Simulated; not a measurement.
Polymorphs of Mo

These are results of an electronic-structure code, DFT PBE, scalar-relativistic, plane waves, PAW, not measurements. All cells share a 420 eV cutoff and Γ-centred k meshes spaced at most 0.3 Å⁻¹ (0.19 for metals, 2π included).

All energies are static (0 K, no zero-point motion). Larger cells and other orderings weren't all tried, so the list isn't exhaustive. The k mesh leaves about 4 meV/atom of noise in metals. No run is spin-polarised.

```
 #                          started from         space group  atoms  V (Å³/atom)  ΔE (meV/atom)  gap on mesh (eV)
 1                         database cell     Im-3m (No. 229)      1         15.8              0              0.00
 2              beta-tungsten (A15) type     Pm-3n (No. 223)      8         16.0             94              0.00
 3  sites of a reported Ga cell, changed       Fddd (No. 70)      2         16.1            230              0.00
 4   sites of a reported N cell, changed       Pnma (No. 62)      4         16.0            238              0.00
 5                     indium (bct) type    I4/mmm (No. 139)      1         16.1            329              0.00
 6                         a random cell      R-3m (No. 166)      6         16.4            366              0.00
 7                    alpha-mercury type      R-3m (No. 166)      1         16.2            367              0.00
 8                            omega type    P6/mmm (No. 191)      3         16.1            404              0.00
 9                              fcc type     Fm-3m (No. 225)      1         16.0            423              0.00
10                             dhcp type  P6_3/mmc (No. 194)      4         16.1            423              0.00
11                    samarium (9R) type      R-3m (No. 166)      3         16.1            432              0.00
12                              hcp type  P6_3/mmc (No. 194)      2         16.1            438              0.00
13        black phosphorus type, changed       Fmmm (No. 69)      2         16.5            537              0.00
14   sites of a reported C cell, changed      R-3m (No. 166)      4         16.3            597              0.00
15   sites of a reported C cell, changed  P6_3/mmc (No. 194)      8         16.4            711              0.00
16   sites of a reported O cell, changed      R-3m (No. 166)      2         16.4            714              0.00
17             lonsdaleite type, changed  P6_3/mmc (No. 194)      4         16.5            739              0.00
18                         beta-tin type  I4_1/amd (No. 141)      2         16.9            833              0.00
19                 simple hexagonal type    P6/mmm (No. 191)      1         16.8            874              0.00
20           alpha-gallium type, changed    I4/mmm (No. 139)      2         18.5            931              0.00
21             alpha-boron type, changed      R-3m (No. 166)     12         18.9           1124              0.00
22                     simple cubic type     Pm-3m (No. 221)      1         17.6           1152              0.00
23                         a random cell    P4/mmm (No. 123)      5         18.4           1174              0.00
24                graphite type, changed  P6_3/mmc (No. 194)      4         19.4           1271              0.00
```

1 further structure lies higher and isn't listed.

The lowest structure: Space group Im-3m (No. 229), cubic, a = 3.161 Å. Mo has 8 Mo at 2.74 Å and 6 Mo at 3.16 Å.

```
Mo
1.0
    -1.58047    1.58047    1.58047
     1.58047   -1.58047    1.58047
     1.58047    1.58047   -1.58047
Mo
1
Direct
  0.00000 0.00000 0.00000
```

The second: Space group Pm-3n (No. 223), cubic, a = 5.044 Å. Around Mo on Wyckoff site a (2 atoms of the primitive cell) lie 12 Mo at 2.82 Å; Mo on Wyckoff site c (6 atoms of the primitive cell) is coordinated by 2 Mo at 2.52 Å, 4 Mo at 2.82 Å and 8 Mo at 3.09 Å.

Timing: 48 of the runs behind this (PBE cell relaxation) took 1.9 s to 5.9 min of wall time each (median 30 s), on 1 to 8 threads of various AMD EPYC, Arm Neoverse and Intel Xeon processors (where recorded). Some hosts were shared with other jobs. The program was a development build.
